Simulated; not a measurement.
## PtSeS under changes of volume

One of the cells (21.242 Å³/atom); the others are scaled copies at fixed shape and fractional positions:

```
Pt Se S
1.0
     3.68248    0.00000    0.00000
    -1.84124    3.18912    0.00000
     0.00000    0.00000    5.42638
Pt Se S
1 1 1
Direct
  0.33333 0.66667 0.00807
  0.00000 0.00000 0.76167
  0.66667 0.33333 0.23026
```

The cell comes from a database or a generator and needn't be the stable form of this composition.

| Property | Result |
| --- | --- |
| Program | unnamed code |
| Functional | PBE |
| Potentials or basis | built-in PAW |
| Cutoff | 420 eV (not typed: the program's choice for these potentials) |
| k mesh | 8 × 8 × 5 |
| Occupations | fermi-dirac, width 0.05 eV |
| Spin | no spin polarisation |

| volume (Å³/atom) | energy over the lowest point (meV/atom) | pressure (GPa) | gap on the mesh (eV) | largest force (eV/Å) |
| --- | --- | --- | --- | --- |
| 19.968 | 25.48 | 7.5 | 0.63 | 0.670 |
| 20.393 | 9.78 | 4.5 | 0.59 | 0.357 |
| 20.817 | 1.56 | 1.8 | 0.57 | 0.071 |
| 21.242 | 0.00 | -0.6 | 0.54 | 0.190 |
| 21.667 | ? | ? | ? | ? |
| 22.092 | 13.95 | -4.5 | 0.50 | 0.647 |
| 22.517 | 28.20 | -6.2 | 0.48 | 0.846 |

Task: What does the run at 21.667 Å³/atom give?

Result: Energy over the lowest point 4.35 meV/atom; pressure -2.7 GPa; gap on the mesh 0.52 eV; largest force 0.429 eV/Å.

Worked out: A Birch-Murnaghan fit of order 3 (a polynomial in V^(-2/3)) to the other rows has its minimum at 21.14 Å³/atom with B0 = V·E''(V) = 114 GPa and B' = 4.9 at fixed shape and positions, which overstates the stiffness. It gives 4.35 meV/atom at 21.667 Å³/atom, against the run's 4.35, and -dE/dV = -2.7 GPa, against -2.7. A parabola through the other rows of the gap, of slope -1.08 eV per unit of ln V there, gives 0.52 eV, against the run's 0.52.

Energies are extrapolated to zero smearing.

Caveats: odd divisions of the mesh miss points on the zone boundary, where band edges often lie, so the gap on the mesh can be too wide; spin-orbit coupling is left out, which moves the levels of the heavy elements; this functional lacks dispersion, which binds the layers, so the pressure and a relaxed spacing across them are unreliable (some runs).

A mesh can miss the band edges.

Timing: 7 timed runs behind this (PBE single point; inputs of 3 atoms) took 2.2 to 3.4 s of wall time each (median 2.4 s), on 2 threads of Arm Neoverse V2. Launch command: `dft run input.yaml --threads 2 --pin off --max-ram 5120MiB --backend cpu --events-out ev --progress --plain --runs-dir out`. The hosts were shared, and the program was a development build.
